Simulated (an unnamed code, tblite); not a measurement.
## A script for KHF₂ (GFN1-xTB)

These are simulated results from tblite 0.8.0, not measurements. The cell began as a measured structure and was relaxed with r2SCAN in plane waves (unnamed code). All runs are without spin polarisation.

The symmetry is I4/mcm (No. 140, tetragonal); conventional cell a = 5.612 Å, c = 6.729 Å, 13.25 Å³ an atom. Around K lie 8 F at 2.74 Å; around H lie 2 F at 1.14 Å; around F lie 1 H at 1.14 Å and 4 K at 2.74 Å.

tblite solves periodic systems at the zone centre alone, so the script builds a cluster of 2×2×2 conventional cells (128 atoms), which folds in a coarse mesh of k points.

The script, run.py:

```python
import json
from ase import Atoms
from ase.build import make_supercell
from ase.units import Bohr, GPa, Hartree
from tblite.interface import Calculator

atoms = Atoms(['K', 'K', 'H', 'H', 'F', 'F', 'F', 'F'],
              cell=[[-2.80597619, 2.80597619, 3.36455987], [2.80597619, -2.80597619, 3.36455987], [2.80597619, 2.80597619, -3.36455987]],
              scaled_positions=[[0.25, 0.25, 0.0], [0.75, 0.75, 0.0], [0.5, 0.0, 0.5], [0.0, 0.5, 0.5], [0.643410784, 0.143410784, 0.786821568], [0.143410784, 0.356589216, 0.5], [0.356589216, 0.856589216, 0.213178432], [0.856589216, 0.643410784, 0.5]],
              pbc=True)
cluster = make_supercell(atoms, [[0, 2, 2], [2, 0, 2], [2, 2, 0]])
calc = Calculator('GFN1-xTB', cluster.numbers, cluster.positions / Bohr, lattice=cluster.cell[:] / Bohr, periodic=cluster.pbc)
calc.set('temperature', 0.02 / Hartree)
calc.set('max-iter', 150)
res = calc.singlepoint()
levels = res.get('orbital-energies') * Hartree
nv = round(res.get('orbital-occupations').sum() / 2)
cells = len(cluster) // len(atoms)
out = {'energy_per_cell': res.get('energy') * Hartree / cells, 'homo': levels[nv - 1], 'lumo': levels[nv],
       'stress': (-res.get('virial') * Hartree / cluster.get_volume() / GPa).tolist(), 'charges': res.get('charges')[:len(atoms)].tolist(), 'electrons': 2 * nv / cells}
json.dump(out, open('results.json', 'w'))
for key, value in out.items():
    print(key, value)
```

Command: `python run.py`.

Output:

```
------------------------------------------------------------
  cycle        total energy    energy error   density error
------------------------------------------------------------
      1     -356.5857672629  -3.5664370E+02   5.9998601E-01
      2     -11.56883739095   3.4501693E+02   7.5199971E-01
      3     -305.3547362988  -2.9378590E+02   3.6089391E-01
      4     -309.4826056309  -4.1278693E+00   2.7224645E-01
      5     -361.5711660140  -5.2088560E+01   3.9723809E-02
      6     -361.5037423413   6.7423673E-02   4.0583823E-02
      7     -354.8237666430   6.6799757E+00   9.1494962E-02
      8     -361.9495491508  -7.1257825E+00   1.7174219E-02
      9     -361.5718478898   3.7770126E-01   2.6131326E-02
     10     -361.9888139031  -4.1696601E-01   1.4273689E-02
     11     -362.1497159989  -1.6090210E-01   4.5777165E-03
     12     -362.1671251462  -1.7409147E-02   1.1018829E-03
     13     -362.1681570490  -1.0319028E-03   1.9523330E-04
     14     -362.1681882817  -3.1232675E-05   1.8829873E-05
     15     -362.1681884428  -1.6106651E-07   3.8484132E-06
------------------------------------------------------------

energy_per_cell -615.9436488413533
homo 11.311536766714072
lumo 15.71846002927362
stress [[-6.640558552622453, 0.0008775544491447494, -0.0005716648707547015], [0.0008775544491447756, -6.640558552512966, -0.0005716686285512882], [-0.0005716648707547015, -0.0005716686285512887, 0.3850857328255524]]
charges [0.6323440375498433, 0.6329627128943646, 0.4675172665193508, 0.4675172956497007, -0.5512993927833063, -0.5511939795520053, -0.5515086833422145, -0.55125478148495]
electrons 32.0
```

The cycle table is in hartree for the whole cluster, and the lines after it are in eV (the energy for one cell). The printed stress is in GPa and positive in compression, and the pressure is its mean diagonal.

GFN1-xTB gives a gap of 4.41 eV. On the same cell, plane-wave PBE (unnamed code, 6×6×6 k points and the special points) gives a gap of 7.26 eV and r2SCAN a gap of 8.00 eV; on shared hosts these took about 4.8 and 10 core-seconds on the 8-atom cell. Semilocal gaps usually lie below measured ones. xTB was fitted to molecules, so gaps, charges and pressures of solids can be far off, and the gap also depends on the size of the cluster.

The same script was run on cells scaled at fixed shape and fractional coordinates:

| volume (Å³/atom) | energy (meV/atom) | pressure (GPa, positive in compression) | gap (eV) |
| --- | --- | --- | --- |
| 11.66 | -22.3 | 0.43 | 5.00 |
| 12.45 | -16.9 | -2.40 | 4.69 |
| 13.25 | 0.0 | -4.30 | 4.41 |
| 14.04 | 24.7 | -5.59 | 4.15 |
| 14.83 | 54.8 | -6.47 | 3.92 |

A Birch-Murnaghan fit puts the minimum at 11.75 Å³/atom, 11.3 % below the given cell, with a bulk modulus of 47.6 GPa at fixed shape.

xTB was fitted mostly to molecules, and a small cluster samples few k points, so gaps, pressures and kinks along a curve can be far from a solid's.
